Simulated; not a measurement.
# HfSeS: energies, forces and stress near the listed structure

A set of self-consistent runs on HfSeS under further strains and shifts, to map its energy surface near the listed cell.

Method: DFT PBEsol, scalar-relativistic, plane waves, PAW.

## Step 1: Starting point

The structure is trigonal, space group P3m1 (No. 156). The conventional cell has a = 3.702 Å, b = 3.702 Å, c = 6.283 Å, α = 90.00°, β = 90.00°, γ = 120.00°. Hf (site symmetry 3m) has 3 S at 2.54 Å and 3 Se at 2.67 Å as nearest neighbours. Around Se (site symmetry 3m) lie 3 Hf at 2.67 Å. S (site symmetry 3m) is surrounded by 3 Hf at 2.54 Å.

As a file:

```
CELL_PARAMETERS angstrom
3.70204 0.00000 0.00000
-1.85102 3.20606 0.00000
0.00000 0.00000 6.28316
ATOMIC_POSITIONS crystal
Hf 0.66667 0.33333 0.98812
Se 0.00000 0.00000 0.24248
S 0.33333 0.66667 0.76939
```

The structure comes from the Materials Project (structure only).

## Step 2: A distortion of lower symmetry

What differs from the listed cell: strain xx, yy, zz, yz, xz, xy = +0.8, +1.2, -1.3, -1.2, -2.0, -0.4 %; atoms moved by 0.25 Å root mean square, at most 0.30 Å.

input.yaml reads:

```yaml
crystal:
  lattice:
    - [3.7317311324, -0.0137345712, -0.0740408153]
    - [-1.8777600538, 3.252363189, -9.6009e-06]
    - [-0.1256632258, -0.0725705129, 6.2027996578]
  atoms:
    - { symbol: Hf, position: [0.7541377454, 0.3770688677, 1.0066572702] }
    - { symbol: Se, position: [-0.0293020707, -0.0146510354, 0.2570637584] }
    - { symbol: S, position: [0.2751643253, 0.6375821676, 0.7362789714] }
basis:
  ecutwfc: 420
kpoints:
  mp_grid: { grid: [9, 9, 6] }
hamiltonian:
  xc: pbesol
scf:
  occupations: { method: gaussian, width: 0.02 }
output:
  forces: true
  stress: true
  eigenvalues: true
```

The run is started by

```
$ dft run input.yaml --threads 1 --pin off --max-ram 1331MiB --backend cpu --events-out ev --progress --plain --runs-dir out
```

The program printed, shortened:

```text
Warning: 1 symmetry operations that the atoms keep within the bar at which the run's group was sought (crystal.symmetry.tolerance 1.0e-5, or twice it) were not taken beside the 1 unitary ones that the detection took (of a slab, those that keep its plane). If the more symmetric cell is [...]
Warning: RAYON_NUM_THREADS=1 ignored (pool sized by the plan → 1); use --threads N
[...]
Pseudopotentials: kind: paw
Pseudopotential: Hf, paw, valence charge 26, recommended cutoff 420 eV (normal), Hf.paw
Pseudopotential: Se, paw, valence charge 16, recommended cutoff 420 eV (normal), Se.paw
Pseudopotential: S, paw, valence charge 6, recommended cutoff 420 eV (normal), S.paw
Functional definition: PBEsol
[...]
Crystal: 3 atoms, lattice volume = 75.083 Å³
Basis set: ecut = 420 eV, 1477 PW (Γ), exchange–correlation on 50×54×90 points (8 copies of the dense FFT grid, shifted against one another)
Bands: 29, of which v1, the nominal top of the filled ones, is band 24 counted from 1 (23 counted from 0)
Symmetry: 1 space group operations
Space group: P1 (ITA 1), of the structure as read, at distance tolerance 4.2e-5 Å
k-points: 244 of 486 (time reversal used)
[...]
SCF iter   1: F=—  HF=-21910.878326 eV  |F-HF|=—  |Δ(HF+E_count)|=         —  Δρ=5.49e-3  dr2=5.40e-2  ethr=1.77e-3  ⟨swp⟩=5.4  Hψ=26873  notcnv=0
[...]
SCF iter   8: F=-21910.868582 eV  HF=-21910.868582 eV  |F-HF|=9.01e-9  |Δ(HF+E_count)|=   2.31e-7  Δρ=5.52e-6  dr2=2.70e-8  ethr=2.08e-10  ⟨swp⟩=4.8  Hψ=26124  notcnv=0
[...]
SCF converged after 8 iterations
Free energy (F): -21910.868582 eV
[...]
E sigma→0 (E₀):  -21910.868582 eV
Fermi energy:    9.545961 eV
[...]
--- Forces (eV/Å), atoms counted from 1 ---
  atom   1  Hf    -1.11633156    -0.64463133    -2.24587735
  atom   2  Se     0.67910417     0.39220042     0.48582818
  atom   3  S      0.43727630     0.25245936     1.76005220
[...]
--- Stress (GPa, compression-positive) ---
       -5.261674      -1.875851       1.011332
       -1.875851      -3.095225       0.584340
        1.011333       0.584340      -4.608871
  P = ⅓ Tr σ = -4.3219 GPa (-43.219 kbar)
--- Band table (eV; the first three rows and the last of 244) ---
[...]
```

Wall time 54 s (1 thread of an Arm CPU, shared host); peak memory 0.63 GiB.

## Step 3: A distortion of lower symmetry

The change: strain xx, yy, zz, yz, xz, xy = -1.5, -2.3, -1.4, -0.6, -1.0, +0.7 %; atoms moved by 0.25 Å root mean square, at most 0.33 Å.

input.yaml reads:

```yaml
crystal:
  lattice:
    - [3.648324154, 0.0269508568, -0.0370204077]
    - [-1.8008219503, 3.1191029943, 1.12298e-05]
    - [-0.0628316129, -0.0362538406, 6.195134201]
  atoms:
    - { symbol: Hf, position: [0.6469310294, 0.3234655097, 0.9859842901] }
    - { symbol: Se, position: [-0.0785608079, -0.0392804039, 0.2596545918] }
    - { symbol: S, position: [0.4316297784, 0.7158148942, 0.7543611182] }
basis:
  ecutwfc: 420
kpoints:
  mp_grid: { grid: [9, 9, 6] }
hamiltonian:
  xc: pbesol
scf:
  occupations: { method: gaussian, width: 0.02 }
output:
  forces: true
  stress: true
  eigenvalues: true
```

The run is started by

```
$ dft run input.yaml --threads 1 --pin off --max-ram 1331MiB --backend cpu --events-out ev --progress --plain --runs-dir out
```

The program printed, shortened:

```text
Warning: 1 symmetry operations that the atoms keep within the bar at which the run's group was sought (crystal.symmetry.tolerance 1.0e-5, or twice it) were not taken beside the 1 unitary ones that the detection took (of a slab, those that keep its plane). If the more symmetric cell is [...]
Warning: RAYON_NUM_THREADS=1 ignored (pool sized by the plan → 1); use --threads N
[...]
[... 5 set-up lines as earlier in the session ...]
[...]
Crystal: 3 atoms, lattice volume = 70.789 Å³
Basis set: ecut = 420 eV, 1349 PW (Γ), exchange–correlation on 50×50×90 points (8 copies of the dense FFT grid, shifted against one another)
Bands: 29, of which v1, the nominal top of the filled ones, is band 24 counted from 1 (23 counted from 0)
[... 1 set-up line as earlier in the session ...]
Space group: P1 (ITA 1), of the structure as read, at distance tolerance 4.1e-5 Å
k-points: 244 of 486 (time reversal used)
[...]
SCF iter   1: F=—  HF=-21910.930967 eV  |F-HF|=—  |Δ(HF+E_count)|=         —  Δρ=4.63e-3  dr2=3.05e-2  ethr=1.77e-3  ⟨swp⟩=5.8  Hψ=27935  notcnv=0
[...]
SCF iter   8: F=-21910.924586 eV  HF=-21910.924586 eV  |F-HF|=9.72e-9  |Δ(HF+E_count)|=   1.31e-7  Δρ=2.99e-6  dr2=8.40e-9  ethr=2.08e-10  ⟨swp⟩=8.7  Hψ=29441  notcnv=0
[...]
SCF converged after 8 iterations
Free energy (F): -21910.924586 eV
[...]
E sigma→0 (E₀):  -21910.924586 eV
Fermi energy:    10.282971 eV
[...]
--- Forces (eV/Å), atoms counted from 1 ---
  atom   1  Hf     0.14173096     0.08178596     0.95211124
  atom   2  Se     1.12321501     0.64841245    -0.12244273
  atom   3  S     -1.26495474    -0.73020326    -0.82968902
[...]
--- Stress (GPa, compression-positive) ---
       -1.026967      -4.263364       8.182052
       -4.263364       3.895896       4.723238
        8.182052       4.723238       2.140477
  P = ⅓ Tr σ = 1.6698 GPa (16.698 kbar)
--- Band table (eV; the first three rows and the last of 244) ---
[...]
```

Wall time 58 s (1 thread of an Arm CPU, shared host); peak memory 0.62 GiB.

## Step 4: A distortion that keeps the symmetry

The change: strain xx, yy, zz, yz, xz, xy = +4.7, +4.7, +1.7, +0.0, +0.0, +0.0 %; atoms moved by 0.15 Å root mean square, at most 0.21 Å.

input.yaml reads:

```yaml
crystal:
  lattice:
    - [3.8773694162, 0.0, 0.0]
    - [-1.938684708, 3.3579004143, 0.0]
    - [0.0, 0.0, 6.3922369707]
  atoms:
    - { symbol: Hf, position: [0.66666667, 0.33333333, 0.9552508221] }
    - { symbol: Se, position: [0.0, 0.0, 0.252243831] }
    - { symbol: S, position: [0.33333333, 0.66666667, 0.7925053468] }
basis:
  ecutwfc: 420
kpoints:
  mp_grid: { grid: [9, 9, 6] }
hamiltonian:
  xc: pbesol
scf:
  occupations: { method: gaussian, width: 0.02 }
output:
  forces: true
  stress: true
  eigenvalues: true
```

The run is started by

```
$ dft run input.yaml --threads 1 --pin off --max-ram 1331MiB --backend cpu --events-out ev --progress --plain --runs-dir out
```

The program printed, shortened:

```text
Warning: RAYON_NUM_THREADS=1 ignored (pool sized by the plan → 1); use --threads N
[...]
[... 5 set-up lines as earlier in the session ...]
[...]
Crystal: 3 atoms, lattice volume = 83.226 Å³
Basis set: ecut = 420 eV, 1665 PW (Γ), exchange–correlation on 54×54×90 points (8 copies of the dense FFT grid, shifted against one another)
Bands: 29, of which v1, the nominal top of the filled ones, is band 24 counted from 1 (23 counted from 0)
Symmetry: 6 space group operations
Space group: P3m1 (ITA 156), of the structure as read, at distance tolerance 4.4e-5 Å
k-points: 62 of 486 (time reversal used)
[...]
SCF iter   1: F=—  HF=-21910.701645 eV  |F-HF|=—  |Δ(HF+E_count)|=         —  Δρ=5.94e-3  dr2=8.01e-2  ethr=1.77e-3  ⟨swp⟩=6.1  Hψ=7081  notcnv=0
[...]
SCF iter   8: F=-21910.688584 eV  HF=-21910.688584 eV  |F-HF|=1.31e-8  |Δ(HF+E_count)|=   2.68e-7  Δρ=2.80e-6  dr2=1.02e-8  ethr=2.08e-10  ⟨swp⟩=4.8  Hψ=6686  notcnv=0
[...]
SCF converged after 8 iterations
Free energy (F): -21910.688584 eV
[...]
E sigma→0 (E₀):  -21910.688584 eV
Fermi energy:    8.498998 eV
[...]
--- Forces (eV/Å), atoms counted from 1 ---
  atom   1  Hf    -0.00000000     0.00000000     3.34980597
  atom   2  Se     0.00000000    -0.00000000    -2.23715617
  atom   3  S      0.00000000     0.00000000    -1.11264438
[...]
--- Stress (GPa, compression-positive) ---
       -5.878116       0.000000       0.000000
       -0.000000      -5.878116      -0.000000
        0.000000      -0.000000      -6.592526
  P = ⅓ Tr σ = -6.1163 GPa (-61.163 kbar)
--- Band table (eV; the first three rows and the last of 62) ---
[...]
```

Wall time 17 s (1 thread of an Arm CPU, shared host); peak memory 0.4 GiB.

## Step 5: Summary of results

| step | case | energy (meV/atom) | pressure (GPa) | largest force (eV/Å) | gap on the mesh (eV) |
| --- | --- | --- | --- | --- | --- |
| 2 | a distortion of lower symmetry | +0.0 | -4.3 | 2.59 | 1.35 |
| 3 | a distortion of lower symmetry | -18.7 | 1.7 | 1.68 | 0.24 |
| 4 | a distortion that keeps the symmetry | +60.0 | -6.1 | 3.35 | 0.61 |

Energies are counted from step 2, with the smearing taken to zero. 

**Reading.** Among the distorted cells of the listed formula and level the largest force, 3.35 eV/Å, acts on Hf1 in step 4. Among the distorted cells of the listed formula and level the gap runs from 0.24 eV to 1.35 eV. These runs have no spin-orbit coupling; with Hf it would split and shift bands.

The gaps are Kohn-Sham values of a semilocal functional, not quasiparticle or optical gaps. Such gaps usually fall short of the measured ones.
